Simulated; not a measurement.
AlGaN2:

```
CELL_PARAMETERS angstrom
3.14528 0.00000 0.00000
-1.57264 2.72389 0.00000
0.00000 0.00000 5.09689
ATOMIC_POSITIONS crystal
Ga 0.66667 0.33333 0.49717
Al 0.00000 0.00000 0.99926
N 0.00000 0.00000 0.62816
N 0.66667 0.33333 0.11180
```

The cell comes from a database or a generator and needn't be the stable form of this composition.

Base run:

* Program: an electronic-structure code
* Functional: HSE06
* Potentials or basis: built-in PAW
* Cutoff: 420 eV
* Density cutoff: 1680 eV
* k mesh: 6 × 6 × 4
* Occupations: fixed
* Spin: no spin polarisation

Its results: band gap on the k mesh 4.19 eV, direct; largest force 0.119 eV/Å.

**Question.** The run is repeated on the same cell with these changes: functional from HSE06 to PBE0; level from hse06 to pbe0. What comes out?

**Answer.** Band gap on the k mesh 4.90 eV, direct; largest force 0.122 eV/Å.

Caveats: the PAW data sets come from PBE, with cores solved anew for the run's functional, which leaves a small shift of forces and pressure.

Not every run made on this cell is shown here.

Wall time of the runs with 4 atoms in the input: PBE0 band structure, 20 s; HSE06 band structure, 26 s. They ran on one NVIDIA H100 GPU, with 2 threads of AMD EPYC 7R13 (Zen 3). This isn't a like-for-like benchmark. The hosts were shared, and the program was a development build.
